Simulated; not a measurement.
A crystal relaxed with r2SCAN+rVV10 has space group R-3m:H (No. 166) and a = 4.564 Å, c = 21.236 Å.

| atom | site | x | y | z |
| --- | --- | --- | --- | --- |
| Pb | 3a | 0.0000 | 0.0000 | 0.0000 |
| Xx | 6c | 0.3333 | 0.6667 | 0.9116 |

With r2SCAN the gap is 2.64 eV and direct, at T. The HSE06 gap is direct at T: 2.95 eV. With PBE the gap is 2.24 eV and direct, at T. Meshes: r2SCAN 6×6×6, HSE06 4×4×4, PBE 6×6×6.

Q: Which element is Xx?
A. H
B. I
C. Cl
D. Br

A: B. Xx is I: PbI2 (started from an entry of an open crystallographic database). Around Pb lie 6 I at 3.24 Å; around I lie 3 Pb at 3.24 Å.

The values are computed, spin-unpolarised, and not measurements.

Spin-orbit coupling is left out; in compounds of Pb, Bi, Tl or Hg it can lower a gap by up to about 1 eV, split its edges or invert the bands.

Time and hardware: 7 timed runs behind this (inputs of 3 atoms) needed 2.1 s to 1.7 min of wall time each (median 10 s), on 2 threads (processor not recorded). The program was a development build.
